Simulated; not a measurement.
**LaC2: pressure against volume**

How stiff is LaC2, and at what volume does the pressure vanish? The cell is scaled evenly, atoms carried along, and solved with LAPW, PAW and all-electron datasets made for the crystal.

Program: an electronic-structure code. Level of theory: DFT PBEsol, scalar-relativistic. These are calculated values, not measurements.

## 1. The starting structure

The structure is tetragonal, space group I4/mmm (No. 139). The conventional cell has a = 3.934 Å, b = 3.934 Å, c = 6.572 Å, α = 90.00°, β = 90.00°, γ = 90.00°. Around La (site symmetry 4/mmm) lie 10 C at 2.65 to 2.85 Å. C (site symmetry 4mm) has 1 C at 1.27 Å in its first shell of neighbours.

Coordinates:

```xyz
3
Lattice="-1.9670 1.9670 3.2860 1.9670 -1.9670 3.2860 1.9670 1.9670 -3.2860" Properties=species:S:1:pos:R:3 pbc="T T T"
La    0.0000    0.0000    0.0000
C     0.0000    0.0000    2.6485
C     0.0000    0.0000    3.9235
```

Atoms are numbered in the order of the input: La1, C2, C3.

## 2. Volume × 0.94, LAPW

Contents of input.yaml:

```yaml
crystal:
  lattice:
    - [-1.9268458758, 1.9268458758, 3.2189199532]
    - [1.9268458758, -1.9268458758, 3.2189199532]
    - [1.9268458758, 1.9268458758, -3.2189199532]
  atoms:
    - { symbol: La, position: [0.0, 0.0, 0.0] }
    - { symbol: C, position: [0.403, 0.403, 0.0] }
    - { symbol: C, position: [0.597, 0.597, 0.0] }
kpoints:
  mp_grid: { grid: [15, 15, 15] }
  band_path:
    path:
      - [0.0, 0.0, 0.0]
      - [0.0, 0.0, 0.5]
      - [0.25, 0.25, 0.25]
      - [0.0, 0.5, 0.0]
      - [0.0, 0.0, 0.0]
      - [0.5, 0.5, -0.5]
      - [0.3395805264, 0.6604194736, -0.3395805264]
      - [-0.3395805264, 0.3395805264, 0.3395805264]
      - [0.0, 0.0, 0.0]
    npoints: 5
scf:
  occupations: { method: fermi_dirac, width: 0.05 }
hamiltonian:
  xc: pbesol
  pseudopotentials: { kind: all_electron, lapw: { basis_error: 0.0005 } }
output:
  forces: true
  stress: true
  eigenvalues: true
```

On the command line:

```
$ dft run input.yaml --threads 1 --pin off --max-ram 4096MiB --backend cpu --events-out ev --progress --plain --runs-dir out
```

The log of the run, shortened:

```text
LAPW: plane waves up to 13.984 Å⁻¹, error target 5.0e-4 eV per atom; small_component_spin mean_spin; C in spheres of 0.624 Å, 6 of its electrons in bands, Dirac shells []; La in spheres of 0.912 Å, 45 of its electrons in bands, Dirac shells []
[...]
Pseudopotentials: kind: all_electron
Pseudopotential: La, LAPW, valence charge 45, Koelling and Harmon's equation, gaussian nucleus
Pseudopotential: C, LAPW, valence charge 6, Koelling and Harmon's equation, gaussian nucleus
Functional definition: PBEsol
[...]
Crystal: 3 atoms, lattice volume = 47.804 Å³
Basis set: ecut = 745.0812972999576 eV, 2223 PW (Γ), FFT grids on a1+a3, a2+a3, a3, exchange–correlation at level 2
Bands: 35, of which v1, the nominal top of the filled ones, is band 29 counted from 1 (28 counted from 0)
Symmetry: 16 space group operations
Space group: I4/mmm (ITA 139), of the structure as read, at distance tolerance 3.6e-5 Å
k-points: 288 of 3375
[...]
SCF iter   1: F=—  HF=-233087.896633 eV  |F-HF|=—  |Δ(HF+E_count)|=         —  Δρ=1.12e-1  dr2=8.64e0  ethr=1.51e-2  ⟨swp⟩=2.1  Hψ=61375  notcnv=0
[...]
the basis was enlarged: its passes take 260.6 KiB over the memory plan, 1 of 1 planned eigensolver slots
[...]
SCF iter   9: F=-233084.949460 eV  HF=-233084.949460 eV  |F-HF|=3.06e-9  |Δ(HF+E_count)|=   2.86e-8  Δρ=7.52e-6  dr2=2.27e-8  ethr=1.49e-9  ⟨swp⟩=3.0  Hψ=29756  notcnv=0
[...]
NSCF: frozen V_eff on 41 k-points
SCF converged after 9 iterations
Free energy (F): -233084.949460 eV
[...]
E sigma→0 (E₀):  -233084.945384 eV
Entropy (-TS):   -0.008152 eV (-2.717 meV/atom)
Fermi energy:    13.476794 eV
[...]
--- Forces (eV/Å), atoms counted from 1 ---
  atom   1  La    -0.00000000    -0.00000000     0.00000000
  atom   2  C     -0.00000000     0.00000000    -2.95305521
  atom   3  C      0.00000000     0.00000000     2.95305521
[...]
--- Stress (GPa, compression-positive) ---
        2.836657       0.000000       0.000000
        0.000000       2.836657       0.000000
        0.000000       0.000000      16.812152
  P = ⅓ Tr σ = 7.4952 GPa (74.952 kbar)
--- Band table (eV; the first three rows and the last of 288) ---
[...]
```

Run time: 3.4 min. Hardware: 1 thread of Intel Xeon 6975P-C (Granite Rapids), shared host; peak memory 2.9 GiB.

In short: pressure 7.50 GPa; no gap; largest force 2.953 eV/Å.

## 3. Volume × 0.94, PAW

Contents of input.yaml:

```yaml
crystal:
  lattice:
    - [-1.9268458758, 1.9268458758, 3.2189199532]
    - [1.9268458758, -1.9268458758, 3.2189199532]
    - [1.9268458758, 1.9268458758, -3.2189199532]
  atoms:
    - { symbol: La, position: [0.0, 0.0, 0.0] }
    - { symbol: C, position: [0.403, 0.403, 0.0] }
    - { symbol: C, position: [0.597, 0.597, 0.0] }
kpoints:
  mp_grid: { grid: [15, 15, 15] }
scf:
  occupations: { method: fermi_dirac, width: 0.05 }
hamiltonian:
  xc: pbesol
  pseudopotentials: { kind: paw }
output:
  forces: true
  stress: true
  eigenvalues: true
  efg: { contact_densities: true }
```

On the command line:

```
$ dft run input.yaml --threads 1 --pin off --max-ram 4096MiB --backend cpu --events-out ev --progress --plain --runs-dir out
```

The log of the run, shortened:

```text
La: output.efg is read without spin–orbit coupling, which moves field gradients at and beside such atoms by some per cent and up to a factor of two; PAW files take it under magnetization.noncollinear and magnetization.spin_orbit
[...]
Pseudopotentials: kind: paw
Pseudopotential: La, paw, valence charge 11, recommended cutoff 420 eV (normal)
Pseudopotential: C, paw, valence charge 4, recommended cutoff 420 eV (normal)
[... 1 set-up line as earlier in the session ...]
[...]
Crystal: 3 atoms, lattice volume = 47.804 Å³
Basis set: ecut = 420 eV, 943 PW (Γ), exchange–correlation on 60×60×60 points (8 copies of the dense FFT grid, shifted against one another)
Bands: 14, of which v1, the nominal top of the filled ones, is band 10 counted from 1 (9 counted from 0)
[... 2 set-up lines as earlier in the session ...]
k-points: 288 of 3375
[...]
--- Stress (GPa, compression-positive) ---
        2.790380       0.000000       0.000000
        0.000000       2.790380      -0.000000
        0.000000      -0.000000      16.866250
  P = ⅓ Tr σ = 7.4823 GPa (74.823 kbar)
--- PAW observables at the nuclei: V_zz in 10²¹ V/m², potentials from the cell's mean, atoms counted from 1 ---
  atom   1  La V_zz =   -17.979124   η = 0.0000   by run symmetry: allowed
            electrostatic potential = -9876.584364 V   contact ρ = 2244018.717992 e/Å³
  atom   2  C  V_zz =    -6.236453   η = 0.0000   by run symmetry: allowed
            electrostatic potential = -420.291212 V   contact ρ = 863.345509 e/Å³
  atom   3  C  V_zz =    -6.236453   η = 0.0000   by run symmetry: allowed
            electrostatic potential = -420.291212 V   contact ρ = 863.345509 e/Å³
--- Band table (eV; the first three rows and the last of 288) ---
  k-point 0: bands = ["-21.1579", "-4.6579", "-4.6579", "-4.5216", "-3.9699", "6.1151", "6.2938", "7.7034", "7.7034", "10.9835", "10.9835", "11.5792", "13.1330", "13.8665"]
[...]
```

Wall time 6.5 s (1 thread of Intel Xeon 6975P-C (Granite Rapids), shared host); peak memory 0.56 GiB.

In short: pressure 7.48 GPa; no gap; largest force 2.974 eV/Å; Vzz La1 -17.98 (η = 0.00), C2 -6.24 (η = 0.00) (10²¹ V/m²).

## 4. Volume × 0.94, crystal datasets

input.yaml: that of step 3 with these lines changed.

```diff
@@ -15,3 +15,3 @@
   xc: pbesol
-  pseudopotentials: { kind: paw }
+  pseudopotentials: { kind: all_electron, datasets: crystal }
 output:
```

On the command line:

```
$ dft run input.yaml --threads 1 --pin off --max-ram 4096MiB --backend cpu --events-out ev --progress --plain --runs-dir out
```

The log of the run, shortened:

```text
[...]
La: output.efg is read without spin–orbit coupling, which moves field gradients at and beside such atoms by some per cent and up to a factor of two; PAW files take it under magnetization.noncollinear and magnetization.spin_orbit
[...]
[... 1 set-up line as earlier in the session ...]
Pseudopotential: La, paw, valence charge 11, recommended cutoff 920 eV (normal), Koelling and Harmon's equation, gaussian nucleus
Pseudopotential: C, paw, valence charge 4, recommended cutoff 920 eV (normal), Koelling and Harmon's equation, gaussian nucleus
[... 1 set-up line as earlier in the session ...]
[...]
Crystal: 3 atoms, lattice volume = 47.804 Å³
Basis set: ecut = 920 eV, 3055 PW (Γ), exchange–correlation on 90×90×90 points (8 copies of the dense FFT grid, shifted against one another)
Bands: 14, of which v1, the nominal top of the filled ones, is band 10 counted from 1 (9 counted from 0)
[... 1 set-up line as earlier in the session ...]
[...]
--- Stress (GPa, compression-positive) ---
        2.835898       0.000000       0.000000
        0.000000       2.835898      -0.000000
        0.000000      -0.000000      16.814228
  P = ⅓ Tr σ = 7.4953 GPa (74.953 kbar)
--- PAW observables at the nuclei: V_zz in 10²¹ V/m², potentials from the cell's mean, atoms counted from 1 ---
  atom   1  La V_zz =   -18.192881   η = 0.0000   by run symmetry: allowed
            electrostatic potential = -9874.359540 V   contact ρ = 2243567.099064 e/Å³
  atom   2  C  V_zz =    -6.406849   η = 0.0000   by run symmetry: allowed
            electrostatic potential = -419.449965 V   contact ρ = 863.479013 e/Å³
  atom   3  C  V_zz =    -6.406849   η = 0.0000   by run symmetry: allowed
            electrostatic potential = -419.449965 V   contact ρ = 863.479013 e/Å³
--- Band table (eV; the first three rows and the last of 288) ---
  k-point 0: bands = ["-18.7363", "-2.2366", "-2.2366", "-2.1042", "-1.5533", "8.5335", "8.7106", "10.1233", "10.1233", "13.4008", "13.4008", "13.9975", "15.5616"]
[...]
```

It took 1.7 min on 1 thread of Intel Xeon 6975P-C (Granite Rapids), shared host; peak memory 2.7 GiB.

In short: pressure 7.50 GPa; largest force 2.954 eV/Å; Vzz La1 -18.19 (η = 0.00), C2 -6.41 (η = 0.00) (10²¹ V/m²).

## 5. Volume × 0.98, LAPW

Contents of input.yaml:

```yaml
crystal:
  lattice:
    - [-1.9537982599, 1.9537982599, 3.2639456442]
    - [1.9537982599, -1.9537982599, 3.2639456442]
    - [1.9537982599, 1.9537982599, -3.2639456442]
  atoms:
    - { symbol: La, position: [0.0, 0.0, 0.0] }
    - { symbol: C, position: [0.403, 0.403, 0.0] }
    - { symbol: C, position: [0.597, 0.597, 0.0] }
kpoints:
  mp_grid: { grid: [15, 15, 15] }
  band_path:
    path:
      - [0.0, 0.0, 0.0]
      - [0.0, 0.0, 0.5]
      - [0.25, 0.25, 0.25]
      - [0.0, 0.5, 0.0]
      - [0.0, 0.0, 0.0]
      - [0.5, 0.5, -0.5]
      - [0.3395805264, 0.6604194736, -0.3395805264]
      - [-0.3395805264, 0.3395805264, 0.3395805264]
      - [0.0, 0.0, 0.0]
    npoints: 5
scf:
  occupations: { method: fermi_dirac, width: 0.05 }
hamiltonian:
  xc: pbesol
  pseudopotentials: { kind: all_electron, lapw: { basis_error: 0.0005 } }
output:
  forces: true
  stress: true
  eigenvalues: true
```

On the command line:

```
$ dft run input.yaml --threads 1 --pin off --max-ram 4096MiB --backend cpu --events-out ev --progress --plain --runs-dir out
```

The log of the run, shortened:

```text
LAPW: plane waves up to 13.785 Å⁻¹, error target 5.0e-4 eV per atom; small_component_spin mean_spin; C in spheres of 0.633 Å, 6 of its electrons in bands, Dirac shells []; La in spheres of 0.923 Å, 39 of its electrons in bands, Dirac shells []
[...]
[... 1 set-up line as earlier in the session ...]
Pseudopotential: La, LAPW, valence charge 39, Koelling and Harmon's equation, gaussian nucleus
[... 2 set-up lines as earlier in the session ...]
[...]
Crystal: 3 atoms, lattice volume = 49.838 Å³
Basis set: ecut = 723.9812327206362 eV, 2207 PW (Γ), FFT grids on a1+a3, a2+a3, a3, exchange–correlation at level 2
Bands: 31, of which v1, the nominal top of the filled ones, is band 26 counted from 1 (25 counted from 0)
[... 1 set-up line as earlier in the session ...]
[...]
the basis was enlarged: its passes take 260.6 KiB over the memory plan, 1 of 1 planned eigensolver slots
[...]
SCF iter   9: F=-233085.005088 eV  HF=-233085.005088 eV  |F-HF|=5.09e-9  |Δ(HF+E_count)|=  3.78e-10  Δρ=6.75e-6  dr2=1.66e-8  ethr=1.72e-9  ⟨swp⟩=3.0  Hψ=27079  notcnv=0
[...]
NSCF: frozen V_eff on 41 k-points
SCF converged after 9 iterations
Free energy (F): -233085.005088 eV
[...]
E sigma→0 (E₀):  -233085.000819 eV
Entropy (-TS):   -0.008538 eV (-2.846 meV/atom)
Fermi energy:    12.884402 eV
[...]
--- Forces (eV/Å), atoms counted from 1 ---
  atom   1  La     0.00000000     0.00000000     0.00000000
  atom   2  C     -0.00000000     0.00000000    -1.80944573
  atom   3  C      0.00000000     0.00000000     1.80944573
[...]
--- Stress (GPa, compression-positive) ---
       -0.925774       0.000000       0.000000
        0.000000      -0.925774      -0.000000
        0.000000      -0.000000       6.279256
  P = ⅓ Tr σ = 1.4759 GPa (14.759 kbar)
--- Band table (eV; the first three rows and the last of 288) ---
[...]
```

Wall time 3.4 min (1 thread of Intel Xeon 6975P-C (Granite Rapids), shared host); peak memory 2.8 GiB.

In short: pressure 1.48 GPa; no gap; largest force 1.809 eV/Å.

## 6. Volume × 0.98, PAW

Contents of input.yaml:

```yaml
crystal:
  lattice:
    - [-1.9537982599, 1.9537982599, 3.2639456442]
    - [1.9537982599, -1.9537982599, 3.2639456442]
    - [1.9537982599, 1.9537982599, -3.2639456442]
  atoms:
    - { symbol: La, position: [0.0, 0.0, 0.0] }
    - { symbol: C, position: [0.403, 0.403, 0.0] }
    - { symbol: C, position: [0.597, 0.597, 0.0] }
kpoints:
  mp_grid: { grid: [15, 15, 15] }
scf:
  occupations: { method: fermi_dirac, width: 0.05 }
hamiltonian:
  xc: pbesol
  pseudopotentials: { kind: paw }
output:
  forces: true
  stress: true
  eigenvalues: true
  efg: { contact_densities: true }
```

On the command line:

```
$ dft run input.yaml --threads 1 --pin off --max-ram 4096MiB --backend cpu --events-out ev --progress --plain --runs-dir out
```

The log of the run, shortened:

```text
La: output.efg is read without spin–orbit coupling, which moves field gradients at and beside such atoms by some per cent and up to a factor of two; PAW files take it under magnetization.noncollinear and magnetization.spin_orbit
[...]
[... 4 set-up lines as earlier in the session ...]
[...]
Crystal: 3 atoms, lattice volume = 49.838 Å³
Basis set: ecut = 420 eV, 991 PW (Γ), exchange–correlation on 60×60×60 points (8 copies of the dense FFT grid, shifted against one another)
Bands: 14, of which v1, the nominal top of the filled ones, is band 10 counted from 1 (9 counted from 0)
[... 1 set-up line as earlier in the session ...]
Space group: I4/mmm (ITA 139), of the structure as read, at distance tolerance 3.7e-5 Å
k-points: 288 of 3375
[...]
--- Stress (GPa, compression-positive) ---
       -0.963284       0.000000       0.000000
        0.000000      -0.963284      -0.000000
        0.000000      -0.000000       6.311553
  P = ⅓ Tr σ = 1.4617 GPa (14.617 kbar)
--- PAW observables at the nuclei: V_zz in 10²¹ V/m², potentials from the cell's mean, atoms counted from 1 ---
  atom   1  La V_zz =   -17.020963   η = 0.0000   by run symmetry: allowed
            electrostatic potential = -9875.696535 V   contact ρ = 2244017.237532 e/Å³
  atom   2  C  V_zz =    -6.140167   η = 0.0000   by run symmetry: allowed
            electrostatic potential = -419.490298 V   contact ρ = 863.331444 e/Å³
  atom   3  C  V_zz =    -6.140167   η = 0.0000   by run symmetry: allowed
            electrostatic potential = -419.490298 V   contact ρ = 863.331444 e/Å³
--- Band table (eV; the first three rows and the last of 288) ---
  k-point 0: bands = ["-21.8235", "-5.3354", "-5.3354", "-5.1962", "-4.3382", "5.6957", "5.7247", "7.2514", "7.2514", "10.4951", "10.4951", "11.0671", "12.4867", "13.1370"]
[...]
```

Wall time 6.8 s (1 thread of Intel Xeon 6975P-C (Granite Rapids), shared host); peak memory 0.56 GiB.

Read from it: pressure 1.46 GPa; no gap; largest force 1.826 eV/Å; Vzz La1 -17.02 (η = 0.00), C2 -6.14 (η = 0.00) (10²¹ V/m²).

## 7. Volume × 0.98, crystal datasets

input.yaml: that of step 6 with these lines changed.

```diff
@@ -15,3 +15,3 @@
   xc: pbesol
-  pseudopotentials: { kind: paw }
+  pseudopotentials: { kind: all_electron, datasets: crystal }
 output:
```

On the command line:

```
$ dft run input.yaml --threads 1 --pin off --max-ram 4096MiB --backend cpu --events-out ev --progress --plain --runs-dir out
```

The log of the run, shortened:

```text
[...]
La: output.efg is read without spin–orbit coupling, which moves field gradients at and beside such atoms by some per cent and up to a factor of two; PAW files take it under magnetization.noncollinear and magnetization.spin_orbit
[...]
[... 1 set-up line as earlier in the session ...]
Pseudopotential: La, paw, valence charge 11, recommended cutoff 860 eV (normal), Koelling and Harmon's equation, gaussian nucleus
Pseudopotential: C, paw, valence charge 4, recommended cutoff 860 eV (normal), Koelling and Harmon's equation, gaussian nucleus
[... 1 set-up line as earlier in the session ...]
[...]
Crystal: 3 atoms, lattice volume = 49.838 Å³
Basis set: ecut = 860 eV, 2855 PW (Γ), exchange–correlation on 90×90×90 points (8 copies of the dense FFT grid, shifted against one another)
Bands: 14, of which v1, the nominal top of the filled ones, is band 10 counted from 1 (9 counted from 0)
[... 1 set-up line as earlier in the session ...]
[...]
--- Stress (GPa, compression-positive) ---
       -0.926610       0.000000       0.000000
        0.000000      -0.926610      -0.000000
        0.000000      -0.000000       6.281352
  P = ⅓ Tr σ = 1.4760 GPa (14.760 kbar)
--- PAW observables at the nuclei: V_zz in 10²¹ V/m², potentials from the cell's mean, atoms counted from 1 ---
  atom   1  La V_zz =   -17.236015   η = 0.0000   by run symmetry: allowed
            electrostatic potential = -9873.497987 V   contact ρ = 2243565.607995 e/Å³
  atom   2  C  V_zz =    -6.306844   η = 0.0000   by run symmetry: allowed
            electrostatic potential = -418.665931 V   contact ρ = 863.464991 e/Å³
  atom   3  C  V_zz =    -6.306844   η = 0.0000   by run symmetry: allowed
            electrostatic potential = -418.665931 V   contact ρ = 863.464991 e/Å³
--- Band table (eV; the first three rows and the last of 288) ---
  k-point 0: bands = ["-19.4998", "-3.0122", "-3.0122", "-2.8769", "-2.0196", "8.0162", "8.0436", "9.5731", "9.5731", "12.8142", "12.8142", "13.3871", "14.8197"]
[...]
```

It took 91 s on 1 thread of Intel Xeon 6975P-C (Granite Rapids), shared host; peak memory 2.7 GiB.

Read from it: pressure 1.48 GPa; largest force 1.811 eV/Å; Vzz La1 -17.24 (η = 0.00), C2 -6.31 (η = 0.00) (10²¹ V/m²).

## 8. Volume × 1.01, LAPW

Contents of input.yaml:

```yaml
crystal:
  lattice:
    - [-1.9735349317, 1.9735349317, 3.2969170237]
    - [1.9735349317, -1.9735349317, 3.2969170237]
    - [1.9735349317, 1.9735349317, -3.2969170237]
  atoms:
    - { symbol: La, position: [0.0, 0.0, 0.0] }
    - { symbol: C, position: [0.403, 0.403, 0.0] }
    - { symbol: C, position: [0.597, 0.597, 0.0] }
kpoints:
  mp_grid: { grid: [15, 15, 15] }
  band_path:
    path:
      - [0.0, 0.0, 0.0]
      - [0.0, 0.0, 0.5]
      - [0.25, 0.25, 0.25]
      - [0.0, 0.5, 0.0]
      - [0.0, 0.0, 0.0]
      - [0.5, 0.5, -0.5]
      - [0.3395805264, 0.6604194736, -0.3395805264]
      - [-0.3395805264, 0.3395805264, 0.3395805264]
      - [0.0, 0.0, 0.0]
    npoints: 5
scf:
  occupations: { method: fermi_dirac, width: 0.05 }
hamiltonian:
  xc: pbesol
  pseudopotentials: { kind: all_electron, lapw: { basis_error: 0.0005 } }
output:
  forces: true
  stress: true
  eigenvalues: true
```

On the command line:

```
$ dft run input.yaml --threads 1 --pin off --max-ram 4096MiB --backend cpu --events-out ev --progress --plain --runs-dir out
```

The log of the run, shortened:

```text
LAPW: plane waves up to 13.643 Å⁻¹, error target 5.0e-4 eV per atom; small_component_spin mean_spin; C in spheres of 0.640 Å, 6 of its electrons in bands, Dirac shells []; La in spheres of 0.931 Å, 39 of its electrons in bands, Dirac shells []
[...]
[... 4 set-up lines as earlier in the session ...]
[...]
Crystal: 3 atoms, lattice volume = 51.364 Å³
Basis set: ecut = 709.164453262267 eV, 2207 PW (Γ), FFT grids on a1+a3, a2+a3, a3, exchange–correlation at level 2
Bands: 31, of which v1, the nominal top of the filled ones, is band 26 counted from 1 (25 counted from 0)
[... 1 set-up line as earlier in the session ...]
[...]
the basis was enlarged: its passes take 260.6 KiB over the memory plan, 1 of 1 planned eigensolver slots
[...]
SCF iter   9: F=-233085.000721 eV  HF=-233085.000721 eV  |F-HF|=6.52e-9  |Δ(HF+E_count)|=   7.19e-9  Δρ=6.90e-6  dr2=1.64e-8  ethr=1.90e-9  ⟨swp⟩=3.0  Hψ=27348  notcnv=0
[...]
NSCF: frozen V_eff on 41 k-points
SCF converged after 9 iterations
Free energy (F): -233085.000721 eV
[...]
E sigma→0 (E₀):  -233084.996298 eV
Entropy (-TS):   -0.008845 eV (-2.948 meV/atom)
Fermi energy:    12.467486 eV
[...]
--- Forces (eV/Å), atoms counted from 1 ---
  atom   1  La     0.00000000     0.00000000     0.00000000
  atom   2  C     -0.00000000     0.00000000    -1.03710051
  atom   3  C      0.00000000    -0.00000000     1.03710051
[...]
--- Stress (GPa, compression-positive) ---
       -3.251873       0.000000       0.000000
        0.000000      -3.251873      -0.000000
        0.000000      -0.000000      -0.379347
  P = ⅓ Tr σ = -2.2944 GPa (-22.944 kbar)
--- Band table (eV; the first three rows and the last of 288) ---
[...]
```

Wall time 3.2 min (1 thread of Intel Xeon 6975P-C (Granite Rapids), shared host); peak memory 2.8 GiB.

Read from it: pressure -2.29 GPa; no gap; largest force 1.037 eV/Å.

(Continued in part 2 of 2.)
